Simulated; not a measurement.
**CaBr2: do the settings matter for the field gradients?**

Cell: a Materials Project structure (computed, not necessarily an observed phase), taken as it stands.

Space group Pnnm (No. 58); a = 6.6550, b = 6.9055, c = 4.3658 Å.

```csv
site,Wyckoff,site symmetry,x,y,z
Ca,2a,..2/m,0.0000,0.0000,0.0000
Br,4g,..m,0.2754,0.3275,0.0000
```

One atom of each set is listed.

Reference run. All values are calculated (DFT, PBE, plane waves and PAW, scalar-relativistic, 420 eV cutoff, Γ-centred 4×4×6 k-points, Fermi–Dirac smearing 0.02 eV), not measured.

Q: The input is changed as follows: `hamiltonian.xc`: pbe → lda; `scf.mixing.algorithm`: not typed → msr1; `scf.mixing.beta`: not typed → 0.1. What happens to V_zz (10²¹ V/m²) and η?

A: 

| site | V_zz reference | η reference | V_zz changed | η changed |
| --- | --- | --- | --- | --- |
| Ca | -0.61 | 0.24 | -0.57 | 0.20 |
| Br | -12.16 | 0.51 | -12.17 | 0.50 |

The largest change of V_zz is on Ca, from -0.61 to -0.57. In per cent, |V_zz| changes by -7 on Ca, 0 on Br (all sites that start above 0.5). SCF iterations: 7 and 8.

Cost: of two timed runs behind this (inputs of 6 atoms), the shorter needed 19 s of wall time and the longer 21 s, on one thread of Arm Neoverse V1. Launch command: `dft run input.yaml --threads 1 --pin off --max-ram 2560MiB --backend cpu --events-out ev --progress --plain --runs-dir out`. The hosts were shared, and the program was a development build.
